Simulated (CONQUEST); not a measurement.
BP under changes of volume

One of the cells (11.682 Å³/atom); the others are scaled copies at fixed shape and fractional positions:

```
P B
1.0
     3.20885    0.00000    0.00000
     0.00000    3.20885    0.00000
     0.00000    0.00000    4.53800
P B
2 2
Direct
  0.00000 0.50000 0.25000
  0.50000 0.00000 0.75000
  0.00000 0.00000 0.00000
  0.50000 0.50000 0.50000
```

| Property | Result |
| --- | --- |
| Program | CONQUEST 1.3 |
| Functional | PBE |
| Potentials or basis | PseudoDojo NC PBE, DZ, grid of 32 × 32 × 48 points |
| k mesh | 8 × 8 × 6 |
| Occupations | fermi-dirac, width 0.05 eV |
| Spin | no spin polarisation |

```csv
volume (Å³/atom),energy over the lowest point (meV/atom),pressure (GPa)
10.981,114.37,26.5
11.214,79.52,21.4
11.448,51.79,16.8
11.682,30.39,12.6
11.915,14.97,8.7
12.149,?,?
12.383,0.00,1.8
```

Task: What does the run at 12.149 Å³/atom give?

Result: Energy over the lowest point 5.01 meV/atom; pressure 5.2 GPa.

Worked out: A Birch-Murnaghan fit of order 3 (a polynomial in V^(-2/3)) to the other rows has its minimum at 12.52 Å³/atom, just outside them, with B0 = V·E''(V) = 159 GPa and B' = 3.6. It gives 5.00 meV/atom at 12.149 Å³/atom, against the run's 5.01, and -dE/dV = 5.1 GPa, against 5.2.

Energies are extrapolated to zero smearing.

Caveats: the atomic basis is small; the basis of atomic orbitals isn't converged, which shifts pressures, moduli and gaps; the run breaks the cell's symmetry a little (some runs).

Time and hardware: 7 timed runs behind this (PBE equation of state) took 30 to 34 s of wall time each (median 30 s), on one thread of AMD EPYC 7B13 (Zen 3). Launch command: `Conquest`. The hosts were shared with other jobs.
